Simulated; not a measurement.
Runs of the program on Mn3Si. Symmetry: Fm-3m, No. 225, cubic system. Conventional cell: a = 5.722 Å, b = 5.722 Å, c = 5.722 Å, α = 90.00°, β = 90.00°, γ = 90.00°. Mn (site symmetry -43m) has 4 Mn at 2.48 Å and 4 Si at 2.48 Å as nearest neighbours. Around Mn (site symmetry m-3m) lie 8 Mn at 2.48 Å. Si (site symmetry m-3m) has 8 Mn at 2.48 Å as nearest neighbours.

```tsv
task	level	cell	k mesh	cutoff (eV)	mesh quality	gap on the mesh (eV)	pressure (GPa)	moment (μB)	relaxed volume (Å³/atom)
relaxation of cell and atoms	revPBE+D4	relaxed	8 × 8 × 8	420	not flagged	none	0.0	1.02	(b)
relaxation of cell and atoms	revPBE+D3(BJ)	relaxed	8 × 8 × 8	420	not flagged	-	0.0	1.03	(a)
relaxation of cell and atoms	RPBE+D4	relaxed	8 × 8 × 8	420	not flagged	-	0.0	1.02	10.89
single point	r2SCAN0	as given	4 × 4 × 4	500	coarse	none	22.0	7.09	-
```

Alike in all rows: potentials or basis built-in PAW; spin collinear, ferromagnetic start; smearing fermi-dirac 0.05 eV.

Question: Estimate the missing entries.

Answer: (a) 10.81; (b) 10.88.

Caveats: some runs use coarse meshes; the PAW data sets come from PBE, with cores solved anew for the run's functional, which leaves a small shift of forces and pressure; the plane-wave basis is chosen anew once the cell has moved, so the energies of steps on either side of that aren't comparable (some runs); the starting moments weren't kept (some runs); pairwise dispersion overbinds metals, which lowers pressure and volume (some runs); the magnetic or orbital state may not be the lowest (some runs); so large a pressure means that the cell lies far from this level's equilibrium, or that cutoff or potentials fall short (some runs); the thresholds are loose for stress (some runs).

A gap of «none» marks a metal or a gap under the smearing width.

Wall-clock times with 4 atoms in the input: revPBE+D3(BJ) cell relaxation, 12 s; RPBE+D4 cell relaxation, 12 s; revPBE+D4 cell relaxation, 14 s; r2SCAN0 single point, 94 s. They ran on 2 threads of Intel Xeon Platinum 8488C (Sapphire Rapids). Launch command: `dft run input.yaml --threads 2 --pin off --max-ram 5632MiB --backend cpu --events-out ev --progress --plain --runs-dir out`. This isn't a like-for-like benchmark. The hosts were shared, so the times are rough. The program was a development build.
